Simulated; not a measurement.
## Lu: levels along high-symmetry lines

```
Lu
1.0
     3.50990    0.00000    0.00000
    -1.75495    3.03966    0.00000
     0.00000    0.00000    5.56660
Lu
2
Cartesian
  0.0000 2.0264 1.3917
  1.7549 1.0132 4.1749
```

Atoms are numbered in the order listed.

Conventional cell: a = 3.510 Å, b = 3.510 Å, c = 5.567 Å, α = 90.00°, β = 90.00°, γ = 120.00°. Lu (atom 1) has 12 Lu at 3.44 to 3.51 Å as nearest neighbours.

The cell is COD entry 1538083, as deposited and not checked against the literature; nothing was relaxed.

Spin–orbit coupling is left out, though it moves levels of the heavy atoms by tenths of an eV or more.

Method: DFT, r2SCAN, all-electron LAPW, scalar-relativistic.

Numerical set-up: a Γ-centred 13×13×8 k mesh, Fermi–Dirac smearing of 0.03 eV, basis error target 0.5 meV/atom, no spin polarisation.

Points in fractions of the reciprocal vectors of this cell: Γ (0, 0, 0), M (0.5, 0, 0), K (0.333, 0.333, 0), A (0, 0, 0.5), L (0.5, 0, 0.5), H (0.333, 0.333, 0.5). The path runs Γ–M–K–Γ–A–L–H–A–L. Energies are in eV from the Fermi level; (×n) counts levels within 4 meV of each other, which need not be degenerate by symmetry.

(1) Is there a gap?

(2) List the levels between -20 and 3 eV at the symmetry points.

Results:

(1) none: bands cross the Fermi level, a metal.

(2) 
Γ: -6.24, -5.07 (×2), -5.06, -5.03 (×2), -5.02 (×2), -5.02 (×2), -5.01, -4.98 (×2), -4.97 (×2), -2.42, 0.35, 2.46 (×2), 2.77
M: -5.08, -5.06, -5.04, -5.04, -5.03 (×2), -5.02, -5.01, -5.00 (×4), -4.98, -4.97, -2.35, -1.40, -0.83, -0.40, 1.62, 2.18, 2.49
K: -5.06 (×3), -5.04, -5.03 (×2), -5.02 (×2), -5.00, -4.99 (×5), -0.99 (×2), -0.70, -0.56, 1.39 (×2), 2.83
A: -5.08 (×2), -5.05 (×4), -5.03 (×2), -4.98 (×4), -4.97 (×2), -4.57 (×2), 1.27 (×2), 2.40 (×4)
L: -5.05 (×2), -5.04 (×2), -5.03 (×2), -5.01 (×4), -4.99 (×4), -2.08 (×2), 0.05 (×2), 1.41 (×2)
H: -5.04 (×2), -5.03 (×4), -5.02 (×2), -5.02 (×2), -5.01 (×2), -4.99 (×2), -0.49 (×2), -0.44 (×2), 0.29 (×2)

The run behind this (2 atoms in its input) took 53 s on one thread of Arm Neoverse V2, with a peak memory of 0.62 GiB. Launch command: `dft run input.yaml --threads 1 --pin off --max-ram 2048MiB --backend cpu --events-out ev --progress --plain --runs-dir out`. The host was shared, and the program was a development build.
